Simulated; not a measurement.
**CuCl2: how well frozen cores do**

Does the method matter for CuCl2? The same cell, functional and mesh are run with all-electron LAPW, PAW on the default files and all-electron PAW on datasets made for the crystal.

Method: DFT PBE, scalar-relativistic.

### 1 The starting structure

It takes space group C2/m (No. 12, monoclinic). The conventional cell has a = 6.904 Å, b = 3.300 Å, c = 6.635 Å, α = 90.00°, β = 119.50°, γ = 90.00°. Cu (site symmetry 2/m) has 4 Cl at 2.26 Å as nearest neighbours. Cl (site symmetry m) has 2 Cu at 2.26 Å as nearest neighbours.

As a file:

```
Cu Cl
1.0
     3.45190   -1.64975    0.00000
     3.45190    1.64975    0.00000
    -3.26775    0.00000    5.77461
Cu Cl
1 2
Direct
  0.00000 0.00000 0.00000
  0.72460 0.72460 0.22940
  0.27540 0.27540 0.77060
```

The structure is an experimental refinement, used without relaxation.

Atoms are numbered in the order of the input: Cu1, Cl2, Cl3.

### 2 All-electron LAPW

input.yaml

```yaml
crystal:
  lattice:
    - [3.4519, -1.64975, 0.0]
    - [3.4519, 1.64975, 0.0]
    - [-3.26775, 0.0, 5.77461]
  atoms:
    - { symbol: Cu, position: [0.0, 0.0, 0.0] }
    - { symbol: Cl, position: [0.7246, 0.7246, 0.2294] }
    - { symbol: Cl, position: [0.2754, 0.2754, 0.7706] }
kpoints:
  mp_grid: { grid: [14, 14, 7] }
  band_path:
    path:
      - [0.0, 0.0, 0.0]
      - [-0.32538885, 0.32538885, 0.0]
      - [-0.67461115, -0.32538885, 0.0]
      - [-0.5, -0.5, 0.0]
      - [0.0, 0.0, 0.0]
      - [-0.5, -0.5, 0.5]
      - [-0.7132435401, -0.2867564599, 0.5]
      - [-0.2867564599, 0.2867564599, 0.5]
      - [0.0, 0.0, 0.5]
    npoints: 8
scf:
  occupations: { method: fermi_dirac, width: 0.03 }
hamiltonian:
  xc: pbe
  pseudopotentials: { kind: all_electron, lapw: { basis_error: 0.0005 } }
output:
  forces: true
  stress: true
  eigenvalues: true
  populations: true
  dos: { projected: true, de: 0.2, e_range: [-14, 8] }
```

Output:

```text
Cu: projections on atomic orbitals take those of the free atom 1s2 2s2 2p6 3s2 3p6 3d10 4s1, of charge +0.00 (hamiltonian.pseudopotentials.projection_atoms)
Cl: projections on atomic orbitals take those of the free atom 1s2 2s2 2p6 3s2 3p5, of charge +0.00 (hamiltonian.pseudopotentials.projection_atoms)
LAPW: plane waves up to 9.338 Å⁻¹, error target 5.0e-4 eV per atom; small_component_spin mean_spin; Cl in spheres of 1.009 Å, 15 of its electrons in bands, Dirac shells []; Cu in spheres of 1.253 Å, 19 of its electrons in bands, Dirac shells []
Engine: dft
Pseudopotentials: kind: all_electron
Pseudopotential: Cu, LAPW, valence charge 19, Koelling and Harmon's equation, gaussian nucleus
Pseudopotential: Cl, LAPW, valence charge 15, Koelling and Harmon's equation, gaussian nucleus
Functional definition: PBE
  parameter kappa = 0.804
  parameter beta = 0.06672455060314922
  exchange = pbe_x(kappa = kappa, mu = beta*pi^2/3)
  correlation = pbe_c(beta = beta)
Crystal: 3 atoms, lattice volume = 65.770 Å³
Basis set: ecut = 332.2593237413458 eV, 881 PW (Γ), FFT grids on a1−a2, a2, a1+a3, exchange–correlation at level 2
Bands: 30, of which v1, the nominal top of the filled ones, is band 25 counted from 1 (24 counted from 0)
Symmetry: 4 space group operations
Space group: C2/m (ITA 12), of the structure as read, at distance tolerance 4.0e-5 Å
k-points: 372 of 1372
Non-local potential: Cu, projectors of the file, none
Non-local potential: Cl, projectors of the file, none
Initial density: superposition of atomic densities (chi_scale 0.1, normalization cell, long waves kept (reshape's long-wave potential 0.30 eV rms))
Initial wavefunctions: plane waves of lowest kinetic energy (no species holds an atomic orbital)
Functional: x = pbe(κ = 0.804, μ = 0.2195149727645171), c = pbe(β = 0.06672455060314922)
iter 1 solved again at ethr=5.95e-3 eV; its pass at ethr=1.00e-1 eV (dr2=2.92e0 eV) is discarded
SCF iter   1: F=—  HF=-70153.543629 eV  |F-HF|=—  |Δ(HF+E_count)|=         —  Δρ=4.89e-2  dr2=2.92e0  ethr=5.95e-3  ⟨swp⟩=2.0  Hψ=77116  notcnv=0
preconditioner: auto → LDOS  [metal: Δε(μ)=0.007 eV  Ē_g=11.314 eV  σ=0.030 eV  W_gap=0.06  n_scr=18 (ndim 8)  ℏωp=22.9 eV  f_vac=0.216  D(μ)=4.38/eV (n_scr^D=48)  β→1.0]
SCF iter   2: F=—  HF=-70152.562365 eV  |F-HF|=—  |Δ(HF+E_count)|=   9.81e-1  Δρ=3.62e-2  dr2=2.04e0  ethr=5.95e-3  ⟨swp⟩=2.1  Hψ=31659  notcnv=0
SCF iter   3: F=—  HF=-70152.443873 eV  |F-HF|=—  |Δ(HF+E_count)|=   1.18e-1  Δρ=2.33e-2  dr2=5.71e-1  ethr=4.16e-3  ⟨swp⟩=3.0  Hψ=32547  notcnv=0
SCF iter   4: F=—  HF=-70151.826220 eV  |F-HF|=—  |Δ(HF+E_count)|=   6.18e-1  Δρ=1.14e-2  dr2=2.12e-1  ethr=1.17e-3  ⟨swp⟩=3.0  Hψ=32236  notcnv=0
iter 5 solved again at ethr=1.28e-5 eV; its pass at ethr=4.32e-4 eV (dr2=6.28e-3 eV) is discarded
SCF iter   5: F=—  HF=-70151.772761 eV  |F-HF|=—  |Δ(HF+E_count)|=         —  Δρ=2.96e-3  dr2=6.29e-3  ethr=1.28e-5  ⟨swp⟩=2.0  Hψ=56145  notcnv=0  defer=1
the basis was enlarged: its passes take 872.0 KiB over the memory plan, 1 of 1 planned eigensolver slots
SCF iter   6: F=—  HF=-70151.773837 eV  |F-HF|=—  |Δ(HF+E_count)|=   1.08e-3  Δρ=7.10e-4  dr2=5.88e-4  ethr=1.28e-5  ⟨swp⟩=3.0  Hψ=33414  notcnv=0
SCF iter   7: F=—  HF=-70151.773723 eV  |F-HF|=—  |Δ(HF+E_count)|=   1.14e-4  Δρ=2.75e-4  dr2=5.15e-5  ethr=1.20e-6  ⟨swp⟩=3.0  Hψ=32321  notcnv=0
SCF iter   8: F=—  HF=-70151.773728 eV  |F-HF|=—  |Δ(HF+E_count)|=   4.90e-6  Δρ=4.53e-5  dr2=9.63e-7  ethr=1.05e-7  ⟨swp⟩=3.0  Hψ=32562  notcnv=0
SCF iter   9: F=-70151.773728 eV  HF=-70151.773728 eV  |F-HF|=5.48e-8  |Δ(HF+E_count)|=   1.17e-7  Δρ=1.22e-5  dr2=5.68e-8  ethr=1.97e-9  ⟨swp⟩=3.0  Hψ=33060  notcnv=0
SCF 1 converged in 9 iterations: F = -70151.773728 eV  dr2 = 5.68e-8
NSCF: frozen V_eff on 65 k-points
SCF converged after 9 iterations
Free energy (F): -70151.773728 eV
Harris-Foulkes:  -70151.773728 eV  (|F-HF|=5.48e-8)
Internal energy: -70151.762709 eV  (E = F + TS)
E sigma→0 (E₀):  -70151.768219 eV
Entropy (-TS):   -0.011019 eV (-3.673 meV/atom)
Fermi energy:    4.904354 eV
--- Per-component energies (eV) ---
  E_band       = -3719.952165
  E_kinetic    = 71058.004738
  E_xc         = -3374.299739
  E_electrostatic = -137835.467709  (all electrons and nuclei)
  E_smearing   = -0.011019  (= −TS)
  E_closure    = 0.000000  (closes the sum)
  E_atoms      = -70142.985552  (free atoms, spherical and without spin; not in F)
  Σ components = -70151.773728   (vs F -70151.773728, Δ=0.00e0)
  Basis errors (estimates in eV, not in F): energy 2.7e-4 per atom: plane waves 2.5e-4 (1.5e-4 summed), levels above the bands 8.7e-144, relativity 3.9e-8, radial functions 1.8e-5, core shells 9.3e-11; eigenvalues (radial functions only) 1.0e-6; not estimated: angular momenta, meshes, grids; target (lapw.basis_error) 5.0e-4; muffin-tin radii Cl 1.009 Å, Cu 1.253 Å
--- Forces (eV/Å), atoms counted from 1 ---
  atom   1  Cu     0.00000000     0.00000000     0.00000000
  atom   2  Cl     0.06736529     0.00000000     0.28138972
  atom   3  Cl    -0.06736529     0.00000000    -0.28138972
  max |Σ_I F_I| component: 0.00e0 eV/Å
--- Stress (GPa, compression-positive) ---
        2.437188       0.000000       0.041993
        0.000000       2.028896       0.000000
        0.041993       0.000000       2.643282
  P = ⅓ Tr σ = 2.3698 GPa (23.698 kbar)
--- Band table (eV; the first three rows and the last of 372) ---
  k-point 0: bands = ["-241.0519", "-241.0519", "-180.0205", "-180.0205", "-179.9863", "-179.9863", "-179.8965", "-179.8965", "-107.1636", "-64.7593", "-64.7409", "-64.1374", "-10.8399", "-9.8500", "-0.5400", "0.6365", "1.3477", "2.6399", "2.8713", "2.9514", "3.0850", "3.2172", "3.2282", "4.2259", "5.2809", "9.1130", "10.3741", "13.0948", "14.6624", "15.1271"]
  k-point 1: bands = ["-241.0519", "-241.0519", "-180.0205", "-180.0205", "-179.9863", "-179.9863", "-179.8965", "-179.8965", "-107.1636", "-64.7593", "-64.7409", "-64.1374", "-10.8204", "-9.8778", "-0.4545", "0.6387", "1.3609", "2.6251", "2.8638", "2.9516", "2.9817", "3.1045", "3.2583", "4.2508", "5.2862", "9.3102", "10.4246", "13.0697", "14.6419", "15.1789"]
  k-point 2: bands = ["-241.0519", "-241.0519", "-180.0205", "-180.0205", "-179.9863", "-179.9863", "-179.8965", "-179.8965", "-107.1636", "-64.7593", "-64.7409", "-64.1374", "-10.7722", "-9.9444", "-0.2380", "0.6438", "1.3980", "2.4745", "2.7474", "2.8472", "2.9517", "3.0294", "3.2594", "4.2976", "5.2980", "9.7818", "10.5419", "12.9733", "14.5495", "15.3070"]
  k-point 371: bands = ["-241.0519", "-241.0519", "-180.0205", "-180.0205", "-179.9863", "-179.9863", "-179.8965", "-179.8965", "-107.1635", "-64.7593", "-64.7410", "-64.1376", "-10.3329", "-9.9018", "-0.4283", "0.6594", "0.6778", "1.3475", "2.2623", "2.4846", "2.7195", "3.0493", "3.3056", "4.0347", "5.2045", "10.8232", "12.2770", "12.8360", "14.3071", "14.9091"]
--- Löwdin populations: 3 sites ---
  site symbol       q [e]
     0     Cu     28.1188
     1     Cl     17.3595
     2     Cl     17.3595
  spilling = 0.002574 (of n_electrons = 63.000000)
```

Wall time 3.7 min (1 thread, shared host).

Read from it: pressure 2.37 GPa; no gap; largest force 0.289 eV/Å.

Levels at the path's labelled points, in eV from the Fermi level:

```csv
point,band 21,band 22,band 23,band 24,band 25,band 26,band 27
Γ,-1.82,-1.69,-1.68,-0.68,0.38,4.21,5.47
C,-1.91,-1.85,-1.48,-1.00,0.04,5.64,7.27
C2,-1.91,-1.85,-1.48,-1.00,0.04,5.64,7.27
Y2,-2.24,-1.85,-1.61,-0.61,0.41,5.31,6.25
Γ,-1.82,-1.69,-1.68,-0.68,0.38,4.21,5.47
M2,-2.18,-1.86,-1.60,-0.88,0.29,5.96,7.44
D,-2.02,-1.94,-1.22,-0.99,-0.06,5.54,6.51
D2,-2.02,-1.94,-1.22,-0.99,-0.06,5.54,6.51
A,-1.95,-1.93,-1.65,-0.57,0.40,5.40,5.73
```

States per cell, counted by energy window (eV from the Fermi level, on a grid of 0.20 eV):

```csv
from,to,total,Cl 3p,Cu 3d
-6,-5,1.29,0.91,0.16
-5,-4,3.66,2.53,0.94
-4,-3,3.57,2.37,1.10
-3,-2,3.43,2.36,1.01
-2,-1,6.05,1.28,4.67
-1,0,2.59,1.15,1.39
0,1,1.43,0.80,0.60
1,2,0.00,0.00,0.00
2,3,0.00,0.00,0.00
3,4,0.00,0.00,0.00
4,5,0.11,0.02,0.00
```

### 3 PAW on the default files

input.yaml: that of step 2 with these lines changed.

```diff
@@ -27,3 +27,3 @@
   xc: pbe
-  pseudopotentials: { kind: all_electron, lapw: { basis_error: 0.0005 } }
+  pseudopotentials: { kind: paw }
 output:
@@ -32,3 +32,5 @@
   eigenvalues: true
+  efg: { contact_densities: true }
   populations: true
+  bader: true
   dos: { projected: true, de: 0.2, e_range: [-14, 8] }
```

Output:

```text
[... 1 set-up line as earlier in the session ...]
Pseudopotentials: kind: paw
Pseudopotential: Cu, paw, valence charge 19, recommended cutoff 420 eV (normal)
Pseudopotential: Cl, paw, valence charge 7, recommended cutoff 420 eV (normal)
[... 5 set-up lines as earlier in the session ...]
Crystal: 3 atoms, lattice volume = 65.770 Å³
Basis set: ecut = 420 eV, 1287 PW (Γ), exchange–correlation on 54×54×90 points (8 copies of the dense FFT grid, shifted against one another)
Bands: 21, of which v1, the nominal top of the filled ones, is band 17 counted from 1 (16 counted from 0)
[... 2 set-up lines as earlier in the session ...]
k-points: 372 of 1372
Non-local potential: Cu, projectors of the file, l = 0: 3, l = 1: 2, l = 2: 3, l = 3: 1
Non-local potential: Cl, projectors of the file, l = 0: 2, l = 1: 2, l = 2: 2
PAW form: soft (Blöchl's): semilocal exchange-correlation on the pseudo side does not see the compensation charge
PAW one-centre angular grid: Cu, 590 points (default); XC on 64 Gauss nodes
PAW one-centre angular grid: Cl, 110 points (default); XC on 64 Gauss nodes
Initial density: superposition of atomic densities (neutral atoms: chi_scale 0, normalization atom), corrected by the library's trained network
Initial wavefunctions: pseudopotential atomic-orbital guess
[... 1 set-up line as earlier in the session ...]
SCF iter   1: F=—  HF=-8785.578977 eV  |F-HF|=—  |Δ(HF+E_count)|=         —  Δρ=4.10e-3  dr2=7.62e-3  ethr=1.77e-3  ⟨swp⟩=6.1  Hψ=37584  notcnv=0
preconditioner: auto → LDOS  [metal: Δε(μ)=0.004 eV  Ē_g=11.259 eV  σ=0.030 eV  W_gap=0.03  n_scr=18 (ndim 8)  ℏωp=22.9 eV  f_vac=0.151  D(μ)=3.80/eV (n_scr^D=30)  β→1.0]
SCF iter   2: F=—  HF=-8785.579224 eV  |F-HF|=—  |Δ(HF+E_count)|=   2.47e-4  Δρ=2.75e-3  dr2=5.28e-3  ethr=2.31e-5  ⟨swp⟩=2.1  Hψ=16689  notcnv=0
SCF iter   3: F=—  HF=-8785.579274 eV  |F-HF|=—  |Δ(HF+E_count)|=   4.98e-5  Δρ=3.30e-3  dr2=4.79e-3  ethr=1.60e-5  ⟨swp⟩=2.2  Hψ=11750  notcnv=0
SCF iter   4: F=—  HF=-8785.578540 eV  |F-HF|=—  |Δ(HF+E_count)|=   7.33e-4  Δρ=1.28e-3  dr2=1.15e-3  ethr=1.45e-5  ⟨swp⟩=2.5  Hψ=11694  notcnv=0
SCF iter   5: F=—  HF=-8785.578555 eV  |F-HF|=—  |Δ(HF+E_count)|=   1.49e-5  Δρ=7.38e-4  dr2=2.45e-4  ethr=3.48e-6  ⟨swp⟩=2.8  Hψ=12795  notcnv=0
SCF iter   6: F=—  HF=-8785.578528 eV  |F-HF|=—  |Δ(HF+E_count)|=   2.77e-5  Δρ=9.78e-5  dr2=6.21e-6  ethr=7.41e-7  ⟨swp⟩=2.3  Hψ=10672  notcnv=0
SCF iter   7: F=—  HF=-8785.578539 eV  |F-HF|=—  |Δ(HF+E_count)|=   1.16e-5  Δρ=4.48e-5  dr2=1.37e-6  ethr=1.88e-8  ⟨swp⟩=2.0  Hψ=11854  notcnv=0
SCF iter   8: F=-8785.578539 eV  HF=-8785.578539 eV  |F-HF|=2.14e-9  |Δ(HF+E_count)|=   3.13e-8  Δρ=6.73e-6  dr2=2.77e-8  ethr=3.03e-10  ⟨swp⟩=3.0  Hψ=32454  notcnv=0
SCF 1 converged in 8 iterations: F = -8785.578539 eV  dr2 = 2.77e-8
NSCF: frozen V_eff on 65 k-points
SCF converged after 8 iterations
Free energy (F): -8785.578539 eV
Harris-Foulkes:  -8785.578539 eV  (|F-HF|=2.14e-9)
Internal energy: -8785.567513 eV  (E = F + TS)
E sigma→0 (E₀):  -8785.573026 eV
Entropy (-TS):   -0.011026 eV (-3.675 meV/atom)
Fermi energy:    4.487335 eV
--- Per-component energies (eV) ---
  E_band       = -609.384632
  E_kinetic    = 619.487434
  E_local      = -7214.259920  (includes V_loc(G=0)·N_el)
  E_nonlocal   = 451.218787
  E_hartree    = 3170.174727
  E_xc         = -301.674788
  E_vxc        = -356.768242  (∫ρ·V_xc dr)
  E_paw        = -2983.648971  (= ΣΔE_a)
  E_vpaw       = -449.420700  (= ΣTr[D̂ρ^β])
  E_aug_tail   = 0.000461  (compensation charges beyond the density's cutoff)
  E_ewald      = -2526.865244
  E_smearing   = -0.011026  (= −TS)
  E_closure    = 0.000000  (closes the sum)
  Σ components = -8785.578539   (vs F -8785.578539, Δ=0.00e0)
--- Forces (eV/Å), atoms counted from 1 ---
  atom   1  Cu     0.00000000     0.00000000     0.00000000
  atom   2  Cl     0.06521222     0.00000000     0.28104216
  atom   3  Cl    -0.06521222     0.00000000    -0.28104216
  max |Σ_I F_I| component: 0.00e0 eV/Å
--- Stress (GPa, compression-positive) ---
        2.456633       0.000000       0.024652
        0.000000       2.023490       0.000000
        0.024671       0.000000       2.635214
  P = ⅓ Tr σ = 2.3718 GPa (23.718 kbar)
--- PAW observables at the nuclei: V_zz in 10²¹ V/m², potentials from the cell's mean, atoms counted from 1 ---
  atom   1  Cu V_zz =    -8.439976   η = 0.0540   by run symmetry: allowed
            electrostatic potential = -3750.594599 V   contact ρ = 147548.486559 e/Å³
  atom   2  Cl V_zz =   -13.823755   η = 0.5015   by run symmetry: allowed
            electrostatic potential = -1773.588267 V   contact ρ = 24097.620402 e/Å³
  atom   3  Cl V_zz =   -13.823755   η = 0.5015   by run symmetry: allowed
            electrostatic potential = -1773.588267 V   contact ρ = 24097.620402 e/Å³
--- Band table (eV; the first three rows and the last of 372) ---
  k-point 0: bands = ["-107.5614", "-65.1777", "-65.1571", "-64.4913", "-11.2489", "-10.2578", "-0.9458", "0.2198", "0.9496", "2.2282", "2.4639", "2.5642", "2.6791", "2.8112", "2.8422", "3.8343", "4.8656", "8.7087", "9.9722", "12.6867", "14.2541"]
  k-point 1: bands = ["-107.5614", "-65.1777", "-65.1571", "-64.4913", "-11.2295", "-10.2855", "-0.8603", "0.2220", "0.9629", "2.2134", "2.4564", "2.5643", "2.5782", "2.7000", "2.8687", "3.8591", "4.8709", "8.9057", "10.0227", "12.6618", "14.2338"]
  k-point 2: bands = ["-107.5614", "-65.1777", "-65.1571", "-64.4913", "-11.1813", "-10.3521", "-0.6439", "0.2270", "1.0003", "2.0656", "2.3412", "2.4398", "2.5644", "2.6240", "2.8706", "3.9058", "4.8828", "9.3770", "10.1401", "12.5660", "14.1419"]
  k-point 371: bands = ["-107.5614", "-65.1778", "-65.1571", "-64.4915", "-10.7416", "-10.3096", "-0.8348", "0.2426", "0.2732", "0.9472", "1.8567", "2.0772", "2.3055", "2.6624", "2.9215", "3.6478", "4.7892", "10.4174", "11.8718", "12.4305", "13.9006"]
--- Löwdin populations: 3 sites ---
  site symbol       q [e]
     0     Cu     18.1201
     1     Cl      7.3578
     2     Cl      7.3578
  spilling = 0.004978 (of n_electrons = 33.000000)
--- Bader charges: 3 sites ---
  site symbol  charge [e]  shift [e]
     0     Cu      0.8661     0.0025
     1     Cl     -0.4331     0.0012
     2     Cl     -0.4331     0.0012
  estimated error of the sums over rays = 1.9e-4 e
```

Run time: 50 s. Hardware: 1 thread, shared host.

Read from it: pressure 2.37 GPa; no gap; largest force 0.289 eV/Å; Vzz Cu1 -8.44 (η = 0.05), Cl2 -13.82 (η = 0.50) (10²¹ V/m²).

```csv
atom,Bader charge (e),basin volume (Å³)
Cu1,+0.87,11.57
Cl2,-0.43,27.00
```

### 4 All-electron PAW on datasets made for the crystal

input.yaml: that of step 3 with these lines changed.

```diff
@@ -27,3 +27,3 @@
   xc: pbe
-  pseudopotentials: { kind: paw }
+  pseudopotentials: { kind: all_electron, datasets: crystal }
 output:
@@ -33,4 +33 @@
   efg: { contact_densities: true }
-  populations: true
-  bader: true
-  dos: { projected: true, de: 0.2, e_range: [-14, 8] }
```

Output, shortened:

```text
[...]
[... 1 set-up line as earlier in the session ...]
Pseudopotential: Cu, paw, valence charge 19, recommended cutoff 320 eV (normal), Koelling and Harmon's equation, gaussian nucleus
Pseudopotential: Cl, paw, valence charge 7, recommended cutoff 320 eV (normal), Koelling and Harmon's equation, gaussian nucleus
[... 1 set-up line as earlier in the session ...]
[...]
Crystal: 3 atoms, lattice volume = 65.770 Å³
Basis set: ecut = 320 eV, 855 PW (Γ), exchange–correlation on 48×48×80 points (8 copies of the dense FFT grid, shifted against one another)
Bands: 17, of which v1, the nominal top of the filled ones, is band 13 counted from 1 (12 counted from 0)
[... 2 set-up lines as earlier in the session ...]
k-points: 372 of 1372
[...]
        2.435742       0.000000       0.041167
        0.000000       2.026179       0.000000
        0.041167       0.000000       2.642010
  P = ⅓ Tr σ = 2.3680 GPa (23.680 kbar)
  It holds what live shells' own plane waves past their cutoff add
--- PAW observables at the nuclei: V_zz in 10²¹ V/m², potentials from the cell's mean, atoms counted from 1 ---
  atom   1  Cu V_zz =    -8.718281   η = 0.0509   by run symmetry: allowed
            electrostatic potential = -3750.457665 V   contact ρ = 147620.233268 e/Å³
  atom   2  Cl V_zz =   -13.685931   η = 0.5013   by run symmetry: allowed
            electrostatic potential = -1773.540495 V   contact ρ = 24122.449729 e/Å³
  atom   3  Cl V_zz =   -13.685931   η = 0.5013   by run symmetry: allowed
            electrostatic potential = -1773.540495 V   contact ρ = 24122.449729 e/Å³
--- Band table (eV; the first three rows and the last of 372) ---
  k-point 0: bands = ["-10.8398", "-9.8500", "-0.5400", "0.6363", "1.3476", "2.6396", "2.8713", "2.9511", "3.0851", "3.2172", "3.2279", "4.2257", "5.2808", "9.1131", "10.3741"]
[...]
```

Wall time 94 s (1 thread, shared host).

In short: pressure 2.37 GPa; no gap; largest force 0.289 eV/Å; Vzz Cu1 -8.72 (η = 0.05), Cl2 -13.69 (η = 0.50) (10²¹ V/m²).

```csv
atom,contact density (e/Å³)
Cu1,147620.2
Cl2,24122.45
```

### 5 Side by side

| method | pressure (GPa) | largest force (eV/Å) | Vzz Cu1 (10²¹ V/m²) | Vzz Cl2 (10²¹ V/m²) | SCF cycles, all passes |
| --- | --- | --- | --- | --- | --- |
| LAPW | 2.37 | 0.289 | – | – | 9 |
| PAW | 2.37 | 0.289 | -8.44 | -13.82 | 8 |
| crystal datasets | 2.37 | 0.289 | -8.72 | -13.69 | 12 |

### 6 What came out

```
           quantity                                               value
           pressure      LAPW 2.37, PAW 2.37, crystal datasets 2.37 GPa
         gap (LAPW)                                                none
      largest force  LAPW 0.289, PAW 0.289, crystal datasets 0.289 eV/Å
Bader charges (PAW)                              Cu1 +0.87, Cl2 -0.43 e
```

The pressure of 2.4 GPa pushes the cell to expand, with the atoms held in place. With 49 electrons in the bands of a cell, and no spin, a band must be partly filled: it is a metal at this level. Within 0.3 eV of the Fermi level the largest projected share is Cl 3p (55 %). The projection holds only the free atom's occupied shells (Cu 4s, Cu 3d, Cl 3p in this range). The field gradient at Cl2, the largest by crystal datasets, is -13.82 by PAW and -13.69 by crystal datasets (10²¹ V/m²), within 5 %. PAW lies less than 0.01 GPa from LAPW in pressure. The forces differ by at most 2 meV/Å in a component, on a largest force of 0.289 eV/Å. LAPW took about 4 times as long as PAW (3.7 min against 50 s, on a shared host and with the outputs that each input asks for). CuCl2 has an odd count of electrons, so a run without spin can force a false metal and spoil its energy. No U acts on the open 3d shell, so the metal found here may be the functional's error.
